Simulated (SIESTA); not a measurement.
CuO under changes of volume

One of the cells (10.729 Å³/atom); the others are scaled copies at fixed shape and fractional positions:

```xyz
4
Lattice="2.8795 0.0000 0.0000 0.0391 2.8793 0.0000 0.0175 0.0172 5.1763" Properties=species:S:1:pos:R:3 pbc="T T T"
Cu    0.0195    1.4396    0.0000
Cu    1.4485    0.0086    2.5882
O     2.8881    0.0177    3.8817
O     0.0479    2.8788    1.2947
```

The cell comes from a database or a generator and needn't be the stable form of this composition.

```yaml
Program: SIESTA 5.4.2
Functional: LDA
Potentials_or_basis: PseudoDojo 0.4 standard (LDA files)
Basis: DZP (energy shift 0.003 Ry; two zetas on semicore shells)
Grid_cutoff: 800 Ry
Energy_shift: 0.003 Ry
k_mesh: 9 × 9 × 5
Occupations: fermi-dirac, width 0.05 eV
Spin: no spin polarisation
```

```tsv
volume (Å³/atom)	energy over the lowest point (meV/atom)	pressure (GPa)	largest force (eV/Å)
10.085	?	?	?
10.300	0.00	0.5	0.012
10.515	1.93	-3.3	0.013
10.729	8.68	-6.7	0.014
10.944	19.76	-9.7	0.013
11.158	34.62	-12.4	0.015
11.373	52.85	-14.8	0.016
```

Task: What does the run at 10.085 Å³/atom give?

Result: Energy over the lowest point 3.52 meV/atom; pressure 4.9 GPa; largest force 0.013 eV/Å.

Worked out: A Birch-Murnaghan fit of order 3 (a polynomial in V^(-2/3)) to the other rows has its minimum at 10.33 Å³/atom with B0 = V·E''(V) = 194 GPa and B' = 5.0 at fixed shape and positions, which overstates the stiffness. It gives 3.61 meV/atom at 10.085 Å³/atom, against the run's 3.52, and -dE/dV = 4.9 GPa, against 4.9.

Energies are extrapolated to zero smearing.

Caveats: short orbitals over semicore shells can move pressures by several GPa; the basis of atomic orbitals isn't converged, which shifts pressures, moduli and gaps; the run has no spin polarisation.

Time and hardware: 7 timed runs behind this (LDA single point; inputs of 4 atoms) needed 41 to 51 s of wall time each (median 47 s), on one thread of Intel Xeon 6975P-C (Granite Rapids). Launch command of the longest: `siesta < CuO.fdf > CuO.out 2>&1`. The hosts were shared with other jobs.
